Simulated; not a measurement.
## ScAg: frozen-core PAW against all-electron methods

```yaml
crystal:
  lattice:
    - [3.41200, 0.00000, 0.00000]
    - [0.00000, 3.41200, 0.00000]
    - [0.00000, 0.00000, 3.41200]
  atoms:
    - { symbol: Sc, position: [0.50000, 0.50000, 0.50000] }
    - { symbol: Ag, position: [0.00000, 0.00000, 0.00000] }
```

Atom numbers follow the list: Sc1, Ag2.

The conventional cell has a = 3.412 Å, b = 3.412 Å, c = 3.412 Å, α = 90.00°, β = 90.00°, γ = 90.00°. Sc (atom 1) is surrounded by 8 Ag at 2.95 Å. Ag (atom 2) has 8 Sc at 2.95 Å as nearest neighbours.

The cell is COD entry 1509537, as deposited and not checked against the literature; nothing was relaxed.

Levels of theory: DFT, PBE, PAW with the program's default frozen-core files, scalar-relativistic; DFT, PBE, all-electron PAW with datasets made for the crystal, scalar-relativistic; DFT, PBE, all-electron LAPW, scalar-relativistic.

For PAW: a Γ-centred 10×10×10 k mesh, Fermi–Dirac smearing of 0.05 eV, cutoff 420 eV, no spin polarisation. The crystal-made all-electron datasets (AE datasets) take a cutoff of 260 eV at this cell. LAPW targets a basis error of 0.5 meV/atom. The runs share mesh, smearing and spin set-up. Plane-wave (PAW) pressures include the program's estimate of the Pulay term.

Stress and pressure are positive in compression.

Levels count from the Fermi level.

```csv
quantity,PAW,AE datasets,LAPW
pressure (GPa),2.02,2.02,2.02
highest filled level at M (eV),-1.790,-1.790,-1.790
lowest empty level at M (eV),0.004,0.005,0.004
highest filled level at R (eV),-1.238,-1.238,-1.238
lowest empty level at R (eV),3.178,3.178,3.178
highest filled level at X (eV),-2.446,-2.446,-2.446
lowest empty level at X (eV),0.067,0.066,0.066
```

Timing: 3 timed runs behind this (inputs of 2 atoms) needed 18 to 29 s of wall time each, on one thread (processor not recorded). The program was a development build.
